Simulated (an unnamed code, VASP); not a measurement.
**Two plane-wave programs on TiO**

Contents of INCAR:

```
  ALGO = Normal
  EDIFF = 1E-7
  ENCUT = 520
  GGA = PS
  ISIF = 2
  ISMEAR = -1
  KPAR = 2
  LASPH = True
  LCHARG = False
  LREAL = False
  LWAVE = False
  NBANDS = 36
  NELM = 80
  PREC = Accurate
  SIGMA = 0.05
```

The input KPOINTS:

```
k-points
0
Gamma
  6 6 9
```

POSCAR

```
TiO
1.0
    4.9890877720      0.0000000000      0.0000000000
   -2.4945438860      4.3206767523      0.0000000000
    0.0000000000      0.0000000000      2.8733134400
Ti O
3 3
Direct
   -0.0046740000     -0.0096470000      0.0173020000
    0.3191840000      0.6540730000      0.4928320000
    0.6568660000      0.3218940000      0.4951370000
    0.0027600000      0.3935020000      0.0035090000
    0.3896170000     -0.0031070000      0.0059000000
    0.6037130000      0.6024150000     -0.0038620000
```

File input.yaml:

```yaml
crystal:
  lattice:
    - [4.989087772, 0.0, 0.0]
    - [-2.494543886, 4.3206767523, 0.0]
    - [0.0, 0.0, 2.87331344]
  atoms:
    - { symbol: Ti, position: [-0.004674, -0.009647, 0.017302] }
    - { symbol: Ti, position: [0.319184, 0.654073, 0.492832] }
    - { symbol: Ti, position: [0.656866, 0.321894, 0.495137] }
    - { symbol: O, position: [0.00276, 0.393502, 0.003509] }
    - { symbol: O, position: [0.389617, -0.003107, 0.0059] }
    - { symbol: O, position: [0.603713, 0.602415, -0.003862] }
hamiltonian:
  xc: pbesol
  pseudopotentials: { kind: paw }
kpoints:
  mp_grid: { grid: [6, 6, 9] }
scf:
  occupations: { method: fermi_dirac, width: 0.05 }
output:
  forces: true
  stress: true
  eigenvalues: true
```

Change from the starting cell: atoms moved at random, drawn with an rms of 0.05 Å.

Alike in both runs: task single point; functional PBEsol; k mesh 6 × 6 × 9; occupations fermi-dirac, width 0.05 eV; no spin polarisation.

```csv
,VASP,unnamed code
version,VASP 6.6.1,unnamed code
potentials or method,"VASP PAW PBE potentials, release 64 (Ti_sv, O)",unnamed-code PAW
plane-wave cutoff (eV),520,420
valence electrons in the cell,54,54
```

The unnamed code gave:

| Quantity | Value |
| --- | --- |
| gap on the k mesh at the Fermi level (eV) | none |
| pressure (GPa) | -5.1 |
| largest component of the traceless stress (GPa) | 1.29 |
| rms of the force components (eV/Å) | 0.364 |

**Question.** Estimate VASP's values.

**Answer.** gap on the k mesh at the Fermi level (eV): none; pressure (GPa): -4.5; largest component of the traceless stress (GPa): 1.36; rms of the force components (eV/Å): 0.369.

Atom by atom the forces differ by 0.008 eV/Å (rms over components). A gap of «none» marks a metal or a gap that the smearing closes.

Caveats: semilocal functionals often make such compounds metallic where correlation or magnetic order opens a gap, which also shifts bond lengths; the PAW data sets were made with another functional, which shifts forces and pressure a little (VASP); the pressure holds a Pulay correction of +0.6 GPa for the finite cutoff (unnamed code); the PAW data sets come from PBE, with cores solved anew for the run's functional, which leaves a small shift of forces and pressure (unnamed code).

How long it took:

- unnamed code: 16 s of wall time on 1 thread of an Intel Xeon at 2.3 GHz, started by `dft run input.yaml --threads 1 --pin off --max-ram 3584MiB --backend cpu --events-out ev --progress --plain --runs-dir out`.

Each time is that of a single run on a host shared with other jobs, which can slow it. A run may also have computed things that aren't shown. The unnamed code was a development build. These times show the scale of the cost.
